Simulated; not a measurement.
**AlAs: frozen-core PAW against all-electron methods**

```
Al As
1.0
     0.00000    2.83040    2.88701
     2.83040    0.00000    2.88701
     2.83040    2.83040    0.00000
Al As
1 1
Cartesian
  0.0000 0.0000 0.0000
  4.2456 4.2456 4.3305
```

Atom numbers follow the list: Al1, As2.

The conventional cell has a = 4.003 Å, b = 4.003 Å, c = 5.774 Å, α = 90.00°, β = 90.00°, γ = 90.00°. Around Al (atom 1) lie 4 As at 2.47 Å. As (atom 2) has 4 Al at 2.47 Å as nearest neighbours.

The cell is COD entry 1540257, as deposited and not checked against the literature; nothing was relaxed. The listed cell was then made from it by scaling, straining or moving an atom.

Methods: DFT, PBEsol, PAW with the program's default frozen-core files, scalar-relativistic; DFT, PBEsol, all-electron PAW with datasets made for the crystal, scalar-relativistic; DFT, PBEsol, all-electron LAPW, scalar-relativistic.

For PAW: a Γ-centred 10×10×10 k mesh, Fermi–Dirac smearing of 0.05 eV, cutoff 420 eV, no spin polarisation; the PAW files were made with PBE, and the program remakes their frozen cores for this functional. The crystal-made all-electron datasets (AE datasets) take a cutoff of 160 eV at this cell. LAPW targets a basis error of 0.5 meV/atom. The runs share mesh, smearing and spin set-up. Plane-wave (PAW) pressures include the program's estimate of the Pulay term.

Stress and pressure are positive in compression.

| quantity | PAW | AE datasets | LAPW |
| --- | --- | --- | --- |
| pressure (GPa) | -0.89 | -0.90 | -0.90 |
| stress xx (GPa) | -0.51 | -0.53 | -0.53 |
| stress zz (GPa) | -1.63 | -1.65 | -1.64 |
| band gap (eV) | 1.301 | 1.300 | 1.300 |
| field gradient Vzz at Al1 (10²¹ V/m²) | -0.15 | -0.15 | – |
| field gradient Vzz at As2 (10²¹ V/m²) | 0.54 | 0.54 | – |

Timing: 3 timed runs behind this (inputs of 2 atoms) needed 9.9 to 44 s of wall time each, on one thread of Arm Neoverse V1. Launch command: `dft run input.yaml --threads 1 --pin off --max-ram 3072MiB --backend cpu --events-out ev --progress --plain --runs-dir out`. The hosts were shared, and the program was a development build.
